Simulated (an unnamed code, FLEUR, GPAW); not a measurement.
# Equation of state of CsH under PBEsol

Space group Fm-3m (No. 225). a = 6.376 Å, b = 6.376 Å, c = 6.376 Å, α = 90.00°, β = 90.00°, γ = 90.00°
| atom | site | symmetry | x | y | z |
| --- | --- | --- | --- | --- | --- |
| Cs | 4a | m-3m | 0.0000 | 0.0000 | 0.0000 |
| H | 4b | m-3m | 0.5000 | 0.0000 | 0.0000 |

The cell was scaled at fixed shape and fractions and run with FLEUR, all-electron, FLAPW; PBEsol, k mesh 7 × 7 × 7 on the cell of 2 atoms, fermi-dirac occupations of 0.05 eV, no spin polarisation, no spin-orbit coupling. Energies are those that the program minimises, any entropy of the smearing included.

| V (Å³/atom) | energy over the lowest row (meV/atom) |
| --- | --- |
| 30.4567 | 0.000 |
| 31.1047 | 0.251 |
| 31.7527 | ? |
| 32.4007 | 3.075 |
| 33.0488 | 5.500 |
| 33.6968 | 8.515 |
| 34.3448 | 12.070 |

**Question.** Fit the third-order Birch-Murnaghan form, give V0, B0 and B′, and predict the energy left open.

**Answer.** With y = (V0/V)^(2/3), E = E0 + (9 V0 B0/16) [(y - 1)³ B′ + (y - 1)² (6 - 4y)]. Least squares through the rows shown give V0 = 30.5857 Å³/atom, E0 = -0.018 meV, B0 = 10.08 GPa (1 eV/Å³ = 160.218 GPa) and B′ = 3.73, with a largest miss of 0.005 meV. At V = 31.7527 the form with these constants gives 1.302 meV; the run gave 1.300 meV an atom. Other set-ups at this level, from all their volumes (Å³/atom, GPa): GPAW, PAW data sets generated for this functional: V0 30.743, B0 9.903; the unnamed code, all-electron LAPW, scalar-relativistic: V0 30.583, B0 10.15.

Wall times with 2 atoms in the input, where recorded: PBEsol equation of state in the unnamed code, 17 s, on one thread of AMD EPYC 7R43 (Zen 3). The hosts were shared, and the unnamed code was a development build.
